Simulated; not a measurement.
ScCl under changes of volume

One of the cells (23.251 Å³/atom); the others are scaled copies at fixed shape and fractional positions:

```xyz
4
Lattice="1.7365 1.0026 8.9033 -1.7365 1.0026 8.9033 0.0000 -2.0051 8.9033" Properties=species:S:1:pos:R:3 pbc="T T T"
Sc    0.0000    0.0000   21.0021
Sc    0.0000    0.0000    5.7079
Cl    0.0000    0.0000   16.2557
Cl    0.0000    0.0000   10.4543
```

| Item | Value |
| --- | --- |
| Program | unnamed code |
| Functional | PBE |
| Potentials or basis | built-in PAW |
| Cutoff | 420 eV (not typed: the program's choice for these potentials) |
| k mesh | 9 × 9 × 9 |
| Occupations | fermi-dirac, width 0.05 eV |
| Spin | no spin polarisation |

| volume (Å³/atom) | energy over the lowest point (meV/atom) | pressure (GPa) | largest force (eV/Å) |
| --- | --- | --- | --- |
| 21.855 | 27.09 | 5.1 | 0.239 |
| 22.321 | 14.50 | 3.6 | 0.168 |
| 22.786 | 6.04 | 2.3 | 0.219 |
| 23.251 | ? | ? | ? |
| 23.716 | 0.00 | -0.1 | 0.321 |
| 24.181 | 1.75 | -1.1 | 0.436 |
| 24.646 | 6.29 | -2.0 | 0.543 |

Q: What does the run at 23.251 Å³/atom give?

A: Energy over the lowest point 1.32 meV/atom; pressure 1.1 GPa; largest force 0.262 eV/Å.

Worked out: A Birch-Murnaghan fit of order 3 (a polynomial in V^(-2/3)) to the other rows has its minimum at 23.68 Å³/atom with B0 = V·E''(V) = 54 GPa and B' = 3.9 at fixed shape and positions, which overstates the stiffness. It gives 1.33 meV/atom at 23.251 Å³/atom, against the run's 1.32, and -dE/dV = 1.0 GPa, against 1.1.

Energies are extrapolated to zero smearing.

Run times: 7 timed runs behind this (PBE single point; inputs of 4 atoms) needed 6.1 to 9.5 s of wall time each (median 7.6 s), on 2 threads of Intel Xeon at 2.7 GHz. Launch command: `dft run input.yaml --threads 2 --pin off --max-ram 5120MiB --backend cpu --events-out ev --progress --plain --runs-dir out`. The hosts were shared, so the times are rough. The program was a development build.
